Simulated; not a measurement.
**CuAgS, a database entry at a rescaled volume**

```xyz
12
Lattice="2.0042 3.2672 0.0000 2.0042 -3.2672 0.0000 0.0000 0.0000 -15.7350" Properties=species:S:1:pos:R:3 pbc="T T T"
Cu    2.0042   -0.4391   -5.9116
Cu    2.0042   -0.4391  -13.7792
Cu    2.0042    0.4391   -1.9779
Cu    2.0042    0.4391   -9.8454
Ag    2.0042    3.2345   -3.9338
Ag    2.0042    3.2345  -11.8013
Ag    2.0042   -3.2345    0.0000
Ag    2.0042   -3.2345   -7.8675
S     2.0042    1.8682   -5.9132
S     2.0042    1.8682  -13.7807
S     2.0042   -1.8682   -1.9795
S     2.0042   -1.8682   -9.8470
```

Level: r2SCAN, collinear spin; 500 eV; 5×5×2 Γ-centred mesh; fermi-dirac occupations (width 0.1 eV); the program, fixed geometry.

The state carries no moments; the state need not be the lowest.

**Stress.** The pressure is 3.9 GPa (compression positive), so with the atoms held at these fractions the cell would first expand. The principal stresses 2.8, 4.0, 4.8 GPa differ, so its shape would change too.
**Electronic structure.** The gap is 0.88 eV, indirect or between spins (the least direct gap found is 1.08 eV). A semilocal functional usually gives too small a gap.
**Forces.** The largest is on S9 (and as large on other atoms): 0.33 eV/Å, components (0.00, -0.32, -0.05). It makes 115° with the line to a nearest neighbour, Cu1 at 2.22 Å.
**Formation energy.** -0.16 eV an atom against the elements' usual phases (free molecules for gases, crystals otherwise, with no correction for O₂ or N₂), so it is bound against them; other compounds may still compete. Relaxing would lower it.

Origin: a database entry at a rescaled volume. Caveats: the input typed no starting moments.

The run behind this (12 atoms in its input) needed 2.6 min on 2 threads (processor not recorded). The program was a development build.
